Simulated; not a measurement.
**Li2O: what 6 defects on Li sites do to their neighbours**

Host: Li2O (antifluorite type, Fm-3m), a cell from the COD. Each run holds one defect in a supercell and relaxes the ions at the host's lattice; DFT with the program (plane waves and PAW, scalar-relativistic, PBE). Charged cells have a uniform background.

(1) How do the neighbours respond to each defect?

Results:

(1) 

```
   defect  cell charge  atoms in the cell  neighbours in the host (Å)  after relaxing (Å)  change (%)  gap on the mesh (eV)
  vacancy           -1                 23                 4 O at 2.00                2.08        +4.2                   5.1
Na for Li            0                 24                 4 O at 2.00                2.10        +5.4                   5.0
Mg for Li           +1                 24                 4 O at 2.00                1.98        -0.9                   5.1
Cu for Li            0                 24                 4 O at 2.00                2.08        +4.1                   2.8
Cd for Li           +1                 24                 4 O at 2.00                2.13        +6.6                   3.9
Cs for Li            0                 24                 4 O at 2.00                2.30       +15.3                   3.8
```

The neighbours move outwards for vacancy (-1), Na for Li, Cu for Li, Cd for Li (+1) and Cs for Li. They move inwards for Mg for Li (+1). The widest shell is that of Cs for Li (+15.3 %), the tightest that of Mg for Li (+1) (-0.9 %). Over the substituted atoms the rank correlation of the mean distance with the covalent radius of the new atom is 0.80; the charge of the cells differs too.

The perfect cells hold 24 atoms, so the defects feel their images. The calculated pressure of the neutral cells reaches 21 GPa. The atoms started on their sites, so minima off the site may be missed. Runs in which the defect rebuilt its surroundings (a neighbour moved by more than 0.75 Å, or the shell split) are left out, so the table shows the tamer cases.

Cost: 6 timed runs behind this (inputs of 23 to 24 atoms) needed 36 to 48 s of wall time each (median 43 s), on one thread of Arm Neoverse V1 or Intel Xeon 6975P-C (Granite Rapids). Launch command of the longest: `dft run input.yaml --threads 1 --pin off --max-ram 2560MiB --backend cpu --events-out ev --progress --plain --runs-dir out`. The machines were shared with other jobs. The program was a development build.
